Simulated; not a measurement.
Crystal: CuSiO3.

```
Cu Si O
1.0
     8.95814    0.00000    0.00000
     0.00000    2.86025    0.00000
     0.00000    0.00000    4.91824
Cu Si O
2 2 6
Direct
  0.00000 0.00000 0.50000
  0.50000 0.00000 0.50000
  0.25000 0.50000 0.12214
  0.75000 0.50000 0.87786
  0.75000 0.00000 0.05477
  0.25000 0.00000 0.94523
  0.09725 0.50000 0.30434
  0.90275 0.50000 0.69566
  0.40275 0.50000 0.30434
  0.59725 0.50000 0.69566
```

The cell is a database's computed one.

Base run:

- Program: an electronic-structure code
- Functional: PBEsol
- Potentials or basis: built-in PAW
- Cutoff: 420 eV (not typed: the program's choice for these potentials)
- k mesh: 3 × 9 × 6
- Occupations: fermi-dirac, width 0.05 eV
- Spin: no spin polarisation
- Hubbard terms: Cu d U = 8 eV

Its results: band gap on the k mesh none (metal or under the smearing width); pressure -1.6 GPa; largest force 0.305 eV/Å.

**Question.** The run is repeated on the same cell with these changes: hubbard terms from Cu d U = 8 eV to Cu d U = 5 eV. What comes out?

**Answer.** Band gap on the k mesh none (metal or under the smearing width); pressure -2.3 GPa; largest force 0.368 eV/Å.

Caveats: the run has no spin polarisation; U without spin polarisation on a metal has little footing; the PAW data sets come from PBE, with cores solved anew for the run's functional, which leaves a small shift of forces and pressure; the density of states is complete only up to the lowest level of the last band computed.

Of two timed runs behind this (inputs of 10 atoms), the shorter took 7 s of wall time and the longer 7.1 s, on 4 threads of AMD EPYC 9R45 (Zen 5). Launch command: `dft run input.yaml --threads 4 --pin off --max-ram 11264MiB --backend cpu --events-out ev --progress --plain --runs-dir out`. The hosts were shared with other jobs. The program was a development build.
